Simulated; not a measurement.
## Structure search for Zr2AlC

The calculation used an electronic-structure code, DFT PBE, scalar-relativistic, plane waves, PAW. Settings: cutoff 420 eV, Γ-centred meshes spaced at most about 0.3 Å⁻¹, and about 0.25 Å⁻¹ or finer for metals (2π included), Gaussian smearing. No spin polarisation.

Energies over the elements count from the elements' standard structures at the same level, with no fitted energy shifts.

Temperature and zero-point effects are left out. The comparison covers the computed candidates alone. The reference form of C is held partly by dispersion forces, which this level lacks.

Invented guesses and database cells were relaxed alike, and ends that match in structure were merged. ΔE counts from the first row. Coordination counts Al or Zr atoms around C (for each partner element, those within 1.25 times its shortest distance or 1.15 times the sum of covalent radii, where it is the nearest in units of that sum or under 1.3). The ends were matched against large subsets of the Crystallography Open Database and the Materials Project, so a missing match doesn't prove that a structure is unreported.

```
#                       reached from                 type and space group  atoms  Å³/atom  coordination  ΔE (meV/atom)  gap on mesh (eV)       in databases                                                checks
1           a Materials Project cell  MAX phase (211), P6_3/mmc (No. 194)      8     17.4           C 6              0              0.00  Materials Project  no imaginary mode at Γ (other wave vectors untested)
2   layered alpha-NaFeO2 type (R-3m)                       R-3m (No. 166)      4     17.4           C 6             25              0.00           no match                                                     -
3          chalcopyrite type (I-42d)                      I-42d (No. 122)      8     17.9           C 4            599              0.00           no match                                                     -
4  random cell with space group Pmm2                        Pmmm (No. 47)      4     19.3           C 4            950              0.00           no match                                                     -
5                        random cell                        Pmmm (No. 47)      4     20.6           C 4           1135              0.00           no match                                                     -
6                        random cell                     I4/mmm (No. 139)      4     16.4           C 8           1191              0.00           no match                                                     -
7                        random cell                     I4/mmm (No. 139)      4     19.1           C 4           1645              0.00           no match                                                     -
8                        random cell                      I-4m2 (No. 119)      4     17.4           C 6           1671              0.00           no match                                                     -
```

The lowest: Space group P6_3/mmc (No. 194), hexagonal, a = 3.321 Å, c = 14.599 Å. Around Zr lie 3 C at 2.30 Å, 3 Al at 3.06 Å and 9 Zr at 3.17–3.32 Å; around Al lie 6 Zr at 3.06 Å and 6 Al at 3.32 Å; around C lie 6 Zr at 2.30 Å. Its energy over the elements is −0.68 eV/atom. Whether it is stable depends on the other phases of the system, which aren't compared here. Materials Project cells can be hypothetical, and an observed structure of this formula, if there is one, may be missing.

```
Zr Al C
1.0
     3.32064    0.00000    0.00000
    -1.66032    2.87576    0.00000
     0.00000    0.00000   14.59889
Zr Al C
4 2 2
Direct
  0.33333 0.66667 0.08653
  0.66667 0.33333 0.58653
  0.66667 0.33333 0.91347
  0.33333 0.66667 0.41347
  0.33333 0.66667 0.75000
  0.66667 0.33333 0.25000
  0.00000 0.00000 0.00000
  0.00000 0.00000 0.50000
```

The second: Space group R-3m (No. 166), trigonal, a = 3.318 Å, c = 21.842 Å. Zr is surrounded by 3 C at 2.30 Å, 3 Al at 3.05 Å and 9 Zr at 3.18–3.32 Å; Al has 6 Zr at 3.05 Å and 6 Al at 3.32 Å; around C lie 6 Zr at 2.30 Å. Counting Al or Zr atoms around C, the first and the second both have C 6. Shaken at random and relaxed again, row 1 came back. Cells without such a test can be saddle points. Some candidate types were left out of the draw beforehand, so a known form may be missing.
